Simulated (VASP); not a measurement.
The system is BeCo.

```
Be Co
1.0
     2.63753    0.00000    0.00000
     0.00000    2.63753    0.00000
     0.00000    0.00000    2.63753
Be Co
1 1
Cartesian
  0.0000 0.0000 0.0000
  1.3188 1.3188 1.3188
```

Base run:

- Program: VASP 6.6.1
- Functional: PBE
- Potentials or basis: VASP PAW PBE potentials, release 64 (Be, Co)
- Cutoff: 520 eV
- k mesh: 7 × 7 × 7
- Occupations: fermi-dirac, width 0.1 eV
- Spin: no spin polarisation

Its results: band gap on the k mesh none (metal or under the smearing width); pressure -9.4 GPa.

Question: The run is repeated on the same cell with these changes: hubbard terms from none to Co d U = 3.0 eV. What comes out?

Answer: Band gap on the k mesh none (metal or under the smearing width); pressure -13.5 GPa.

Caveats: U without spin polarisation on a metal has little footing (some runs); the U is typed as a test and isn't derived for this compound (some runs).

Wall-clock times with 2 atoms in the input: PBE single point, 10 s; PBE+U single point, 10 s. They ran on one MPI rank of Intel Xeon Platinum 8559C (Emerald Rapids). The times give a sense of scale, and aren't a controlled comparison. The hosts were shared, so the times are rough.
